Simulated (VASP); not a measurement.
# TaSe2: single point with PBE

The system is TaSe2.

```
Ta Se
1.0
     3.50985    0.00000    0.00000
    -1.75492    3.03962    0.00000
     0.00000    0.00000    6.59960
Ta Se
1 2
Direct
  0.00000 0.00000 0.00000
  0.33333 0.66667 0.24661
  0.66667 0.33333 0.75339
```

The cell is a database's computed one.

```json
{"Program": "VASP 6.6.1", "Task": "single point", "Functional": "PBE", "Potentials or basis": "VASP PAW PBE potentials, release 64 (Ta_pv, Se)", "Cutoff": "520 eV", "k mesh": "9 × 9 × 4", "Occupations": "fermi-dirac, width 0.05 eV", "Spin": "no spin polarisation", "Dipole correction": "no", "Further INCAR settings": "ALGO = Fast; EDIFF = 1e-06; NBANDS = 18"}
```

```json
{"Pressure": "1.4 GPa", "Largest force": "0.333 eV/Å", "Band gap on the k mesh": "none (metal or under the smearing width)"}
```

Forces on the atoms (eV/Å):
```
Ta   0.000  0.000  0.000
Se   0.000  0.000  0.333
Se   0.000  0.000 -0.333
```

Stress tensor (GPa, compression positive):
```
0.72 0.00 0.00
0.00 0.72 0.00
0.00 0.00 2.87
```

Levels at points of the mesh, in eV from the Fermi level:
| k point | band 8 | band 9 | band 10 | band 11 | band 12 | band 13 | band 14 | band 15 | band 16 | band 17 |
| --- | --- | --- | --- | --- | --- | --- | --- | --- | --- | --- |
| (0.00, 0.00, 0.00) | -3.23 | -1.31 | -0.13 | -0.13 | -0.04 | 0.15 | 0.15 | 3.88 | 3.88 | 4.24 |
| (0.00, 0.00, 0.50) | -3.21 | -3.17 | -0.22 | -0.22 | 0.14 | 0.14 | 0.70 | 4.10 | 4.10 | 5.35 |

Run time: 33 s on 1 thread of Intel(R) Xeon(R) Platinum 8559C (Emerald Rapids) (shared host), peak memory 0.22 GiB.

Caveat: this functional lacks dispersion, which binds the layers, so the pressure and a relaxed spacing across them are unreliable. The run has no spin-orbit coupling, so splittings on Ta are missing.
